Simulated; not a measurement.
The system is TiNi.

```xyz
2
Lattice="2.9881 0.0000 0.0000 0.0000 2.9881 0.0000 0.0000 0.0000 2.9881" Properties=species:S:1:pos:R:3 pbc="T T T"
Ni    0.0000    0.0000    0.0000
Ti    1.4940    1.4940    1.4940
```

The cell comes from a database or a generator and needn't be the stable form of this composition.

A run of the program on this cell left the log below. Logs are shortened: lines on timing, memory, paths and dates and some standing lists are left out, and cuts for length are marked.

```text
Warning: output.stress: scf.convergence.dr2_threshold = 1e-7 eV (the SCF's general default) is looser than the 2e-10 eV advised for a printed stress (1e-10 eV for each atom of the cell: 2). What an SCF threshold leaves in a stress goes as its square root, and in the free energy as the threshold itself, and one threshold admits the most on a small cell: of the crystals measured, under no hybrid functional and no lock of the moments, on runs that ended without the residual-converged pass, on stresses that held no estimate of that error, the worst erred by over 100 MPa in a component at 1e-7 eV an atom and by under 5 at 1e-10. Set scf.convergence.dr2_threshold to 2e-10 eV or tighter. The threshold is an SCF's pass mark: one that does not reach it within its budget of iterations ends unconverged, or closes short of it on a stop that the run arms, and scf.convergence.dr2_threshold's page says what that costs each kind of run
Warning: RAYON_NUM_THREADS=2 ignored (pool sized by the plan → 2); use --threads N
Engine: dft, x86_64-unknown-linux-gnu
Pseudopotentials: kind: paw
Pseudopotential: Ni, paw, valence charge 18, recommended cutoff 420 eV (normal), Ni.paw
Pseudopotential: Ti, paw, valence charge 12, recommended cutoff 420 eV (normal), Ti.paw
Functional definition: PBEsol
  exchange = pbesol_x
  correlation = pbesol_c
Crystal: 2 atoms, lattice volume = 26.679 Å³
Basis set: ecut = 420 eV, 485 PW (Γ), exchange–correlation on 40×40×40 points (8 copies of the dense FFT grid, shifted against one another)
Bands: 19, of which v1, the nominal top of the filled ones, is band 15 counted from 1 (14 counted from 0)
Symmetry: 48 space group operations
Space group: Pm-3m (ITA 221), of the structure as read, at distance tolerance 3.0e-5 Å
k-points: 35 of 512
Non-local potential: Ni, projectors of the file, l = 0: 3, l = 1: 2, l = 2: 3, l = 3: 1
Non-local potential: Ti, projectors of the file, l = 0: 3, l = 1: 2, l = 2: 3, l = 3: 1
PAW form: soft (Blöchl's): semilocal exchange-correlation on the pseudo side does not see the compensation charge
PAW frozen core: Ni, regenerated for the run's functional, and the local potential with it (the file was generated under x = pbe(κ = 0.804, μ = 0.2195149727645171), c = pbe(β = 0.06672455060314922))
PAW frozen core: Ti, regenerated for the run's functional, and the local potential with it (the file was generated under x = pbe(κ = 0.804, μ = 0.2195149727645171), c = pbe(β = 0.06672455060314922))
PAW one-centre angular grid: Ni, 590 points (default); XC on 64 Gauss nodes
PAW one-centre angular grid: Ti, 590 points (default); XC on 64 Gauss nodes
Initial density: superposition of atomic densities (chi_scale 0.1, normalization cell, long waves kept (reshape's long-wave potential 0.00 eV rms))
Initial wavefunctions: pseudopotential atomic-orbital guess
Functional: x = pbesol(κ = 0.804, μ = 0.12345679012345678), c = pbesol(β = 0.046)
[... 14 lines left out ...]
Magnetization: 0.0000 μB (15.0000 up, 15.0000 down)
Absolute magnetization: 0.0000 μB (∫|ρ↑−ρ↓|)
Spin contamination: 0.0000 ħ² per cell (⟨S²⟩ above its minimum at these occupations)
Per-site moments (μB) at R_I (Å): [(0.0, 1.0674432354167402), (0.0, 1.0674432354167402)]
Free energy (F): -8279.610656 eV
Harris-Foulkes:  -8279.610656 eV  (|F-HF|=5.52e-9)
Internal energy: -8279.589890 eV  (E = F + TS)
E sigma→0 (E₀):  -8279.600273 eV
Entropy (-TS):   -0.020766 eV (-10.383 meV/atom)
Fermi energy:    16.272888 (↑ 16.272888, ↓ 16.272888) eV
--- Per-component energies (eV) ---
  E_band       = -448.068515
  E_kinetic    = 556.276405
  E_local      = -4569.912183  (includes V_loc(G=0)·N_el)
  E_nonlocal   = 642.822175
  E_hartree    = 1923.108011
  E_xc         = -182.201798
  E_vxc        = -232.189073  (∫ρ·V_xc dr)
  E_paw        = -2615.770887  (= ΣΔE_a)
  E_vpaw       = -691.286932  (= ΣTr[D̂ρ^β])
  E_aug_tail   = 0.000595  (compensation charges beyond the density's cutoff)
  E_ewald      = -4034.248881
  E_core_change = 0.336673  (= ΣΔE_core)
  E_smearing   = -0.020766  (= −TS)
  E_closure    = -0.000000  (closes the sum)
  Σ components = -8279.610656   (vs F -8279.610656, Δ=0.00e0)
--- Forces (eV/Å), atoms counted from 1 ---
  atom   1  Ni    -0.00000000     0.00000000     0.00000000
  atom   2  Ti     0.00000000    -0.00000000    -0.00000000
  max |Σ_I F_I| component: 1.56e-29 eV/Å
--- Stress (GPa, compression-positive) ---
       -2.816268       0.000000       0.000000
        0.000000      -2.816268       0.000000
        0.000000       0.000000      -2.816268
  P = ⅓ Tr σ = -2.8163 GPa (-28.163 kbar)
--- Band table (eV; the first three rows and the last of 70) ---
  k-point 0 ↑: bands = ["-86.8941", "-47.4250", "-47.4250", "-47.4250", "-40.5835", "-16.7915", "-16.7915", "-16.7915", "8.4618", "12.4190", "12.4190", "14.3474", "14.3474", "14.3474", "16.7853", "16.7853", "18.9436", "18.9436", "18.9436"]
  k-point 1 ↑: bands = ["-86.8940", "-47.4273", "-47.4248", "-47.4248", "-40.5786", "-16.8368", "-16.7882", "-16.7882", "8.7667", "12.5411", "12.5428", "14.3271", "14.3271", "14.3899", "16.6558", "16.8293", "18.5581", "18.5581", "18.8928"]
  k-point 2 ↑: bands = ["-86.8937", "-47.4329", "-47.4244", "-47.4244", "-40.5665", "-16.9449", "-16.7802", "-16.7802", "9.6328", "12.8029", "12.8848", "14.2842", "14.2842", "14.4966", "16.2971", "16.7905", "17.8051", "17.8051", "18.7657"]
  k-point 34 ↓: bands = ["-86.8918", "-47.4366", "-47.4366", "-47.4366", "-40.4920", "-17.0176", "-17.0176", "-17.0176", "13.5074", "13.5074", "13.5074", "14.1481", "14.1481", "14.1481", "15.0900", "15.0900", "19.4764", "19.4764", "22.4531"]
```

Question: What input gives this log?

Answer: Single point with PBEsol, collinear spin, program default start. The files as run (others can give the same):

input.yaml
```yaml
crystal:
  lattice:
    - [2.98806613, 0.0, 0.0]
    - [0.0, 2.98806613, 0.0]
    - [0.0, 0.0, 2.98806613]
  atoms:
    - { symbol: Ni, position: [0.0, 0.0, 0.0] }
    - { symbol: Ti, position: [0.5, 0.5, 0.5] }
hamiltonian:
  xc: pbesol
  pseudopotentials: { kind: paw }
magnetization:
  spin_polarized: true
  initial_magnetization: 0.0
  spin_locking: { lock_magnetization: hard }
kpoints:
  mp_grid: { grid: [8, 8, 8] }
scf:
  occupations: { method: fermi_dirac, width: 0.05 }
  lower_state_search: "off"
output:
  forces: true
  stress: true
  eigenvalues: true
```

Potentials or basis: built-in PAW.
Run with:
```sh
$ dft run input.yaml --threads 2 --pin off --max-ram 5632MiB --backend cpu --events-out ev --progress --plain --runs-dir out
```

Caveat: the total moment is fixed, so each spin has its own Fermi level; the PAW data sets come from PBE, with cores solved anew for the run's functional, which leaves a small shift of forces and pressure; the thresholds are loose for stress.

The PBEsol single point behind this (2 atoms in its input) took 0.79 s on 2 threads of Intel Xeon Platinum 8488C (Sapphire Rapids), with a peak memory of 0.36 GiB. The host was shared, so the time is rough. The program was a development build.
